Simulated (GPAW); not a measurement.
Te:

```
Te
1.0
     4.45400    0.00000    0.00000
    -2.22700    3.85728    0.00000
     0.00000    0.00000    5.92400
Te
3
Direct
  0.73100 0.73100 0.00000
  0.00000 0.26900 0.66667
  0.26900 0.00000 0.33333
```

```yaml
Program: GPAW 26.7.0
Task: relaxation of cell and atoms
Functional: LDA
Potentials_or_basis: the program's PAW data sets (release 1.2.1) made for this functional
Cutoff: 600 eV
Basis: pw
k_mesh: 5 × 5 × 3
Occupations: fermi-dirac, width 0.05 eV
Spin: no spin polarisation
```

At the start: pressure -2.3 GPa; volume 33.93 Å³/atom.

Problem. How do energy, volume and symmetry change on relaxing?

Solution. Over 12 steps the energy falls by 23.0 meV/atom and the volume is 31.17 Å³/atom (-8.1 %); space group P3_121 (No. 152, to 0.05 Å).

The path:
| step | energy change (eV) | largest force (eV/Å) | pressure (GPa) | volume (Å³) |
| --- | --- | --- | --- | --- |
| 1 | 0.0000 | 0.0284 | -2.32 | 101.78 |
| 2 | -0.0097 | 0.0615 | -2.01 | 101.06 |
| 3 | -0.0392 | 0.2652 | 0.21 | 96.50 |
| 4 | -0.0421 | 0.2449 | 0.16 | 96.40 |
| 5 | -0.0655 | 0.0245 | 0.23 | 93.82 |
| 6 | -0.0663 | 0.0106 | 0.01 | 93.93 |
| 7 | -0.0665 | 0.0237 | -0.05 | 93.90 |
| 8 | -0.0669 | 0.0358 | -0.11 | 93.85 |
| 9 | -0.0676 | 0.0441 | -0.16 | 93.73 |
| 10 | -0.0684 | 0.0364 | -0.15 | 93.59 |
| 11 | -0.0688 | 0.0150 | -0.07 | 93.50 |
| 12 | -0.0689 | 0.0014 | -0.01 | 93.50 |

Final structure:
```
Te
1.0
     4.27965    0.00000    0.00000
    -2.13982    3.70629    0.00000
     0.00000    0.00000    5.89458
Te
3
Cartesian
  1.5282 2.6469 0.0000
  3.6680 1.0594 3.9297
  1.2233 0.0000 1.9649
```

Caveat: the real-space grid changes only in steps as the cell moves.

Run time: the LDA cell relaxation behind this (3 atoms in its input) took 4.5 min on one thread of Arm Neoverse V1. The host was shared with other jobs.
